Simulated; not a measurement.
# Hf2Si: the cost of one run

Program: an electronic-structure code. Level of theory: DFT PBE, scalar-relativistic, plane waves, PAW. These are calculated values, not measurements.

1 further run of the same task is left out (set aside as unsound or not needed). Runs told in other sessions of the task aren't counted.

### 1 Starting point

The structure is tetragonal, space group I4/mcm (No. 140). The conventional cell has a = 6.584 Å, b = 6.584 Å, c = 5.193 Å, α = 90.00°, β = 90.00°, γ = 90.00°. Around Hf (site symmetry m2m) lie 4 Si at 2.80 Å and 3 Hf at 2.92 to 3.12 Å. Si (site symmetry 422) is surrounded by 2 Si at 2.60 Å and 8 Hf at 2.80 Å.

Structure file:

```
Hf Si
1.0
    -3.29188    3.29188    2.59658
     3.29188   -3.29188    2.59658
     3.29188    3.29188   -2.59658
Hf Si
4 2
Direct
  0.34310 0.15690 0.50000
  0.84310 0.34310 0.18621
  0.65690 0.84310 0.50000
  0.15690 0.65690 0.81379
  0.25000 0.25000 0.00000
  0.75000 0.75000 0.00000
```

It goes back to an entry of the Materials Project, which need not be the stable form.

This cell was relaxed beforehand with the same method: volume 18.76 Å³/atom, gap on the mesh none (metal).

### 2 Bulk reference on the slab's mesh

The input, input.yaml:

```yaml
crystal:
  lattice:
    - [5.1931501918, 0.0, 0.0]
    - [0.0, 6.5837575209, 0.0]
    - [2.5965750959, -3.2918787604, 3.2918787604]
  atoms:
    - { symbol: Hf, position: [0.8431026419, 0.5, 0.3137947163] }
    - { symbol: Hf, position: [0.6568973581, 0.1862052837, 0.6862052837] }
    - { symbol: Hf, position: [0.1568973581, 0.5, 0.6862052837] }
    - { symbol: Hf, position: [0.3431026419, 0.8137947163, 0.3137947163] }
    - { symbol: Si, position: [0.75, 0.0, 0.0] }
    - { symbol: Si, position: [0.25, 0.0, 0.0] }
basis:
  ecutwfc: 420
kpoints:
  mp_grid: { grid: [7, 6, 11] }
hamiltonian:
  xc: pbe
scf:
  occupations: { method: gaussian, width: 0.1 }
output:
  forces: true
  stress: true
  eigenvalues: true
```

Started as:

```console
$ dft run input.yaml --threads 8 --pin off --max-ram 15360MiB --backend cpu --events-out ev --progress --plain --runs-dir out
```

What time and memory should one allow on 8 threads of AMD EPYC 7B13 (Zen 3), shared host?

About 9.8 s, with a peak of 1.6 GiB.
